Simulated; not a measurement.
System: Ni$_{3}$Pb$_{2}$S$_{2}$, a cell derived from the structure in space group 166 by a strain and random displacements, 7 atoms in the cell.

Method: PBE, all-electron LAPW, scalar-relativistic with a first-order correction to Dirac's equation for the inner shells, point nucleus in a development build.

k-mesh 3×3×3 Γ-centred; Fermi–Dirac smearing of 0.15 eV; starting moments Ni3 2, Ni4 2, Ni5 2 μB; no spin–orbit coupling.

```xyz
7
Lattice="-2.7720 4.8990 0.0992 -5.5263 0.0102 0.0468 -2.8043 1.7078 4.5979" Properties=species:S:1:pos:R:3:forces:R:3 pbc="T T T" pressure_GPa=0.68
Pb   -5.1142    5.3289    3.4493   -0.3251   -0.1434   -1.1428
Pb   -5.1721    2.0435    0.9808    0.2735   -0.1736   -0.1212
Ni   -6.5928    4.4295    1.0116    0.9137    0.5996   -0.0163
Ni   -2.3704    1.9829    1.0316   -0.1712   -0.4964   -0.3299
Ni   -3.7554    4.4589    1.0577   -0.5734    0.2651   -0.4097
S    -5.1763    2.0619    3.8352    0.0107    0.0554    2.5259
S    -7.8942    3.6398    2.5536   -0.1281   -0.1067   -0.5059
```

Forces are in eV/Å.

```yaml
Largest_force: 2.526 eV/Å on S6
Net_moment: 0.00 μB
```

All starting moments vanished in the run, so it ended non-magnetic; a magnetic state may lie lower. The k-mesh is coarse, so these values belong to this mesh and can lie far from the converged ones. Spin–orbit coupling is left out, which matters for 6p elements such as Tl, Pb and Bi.
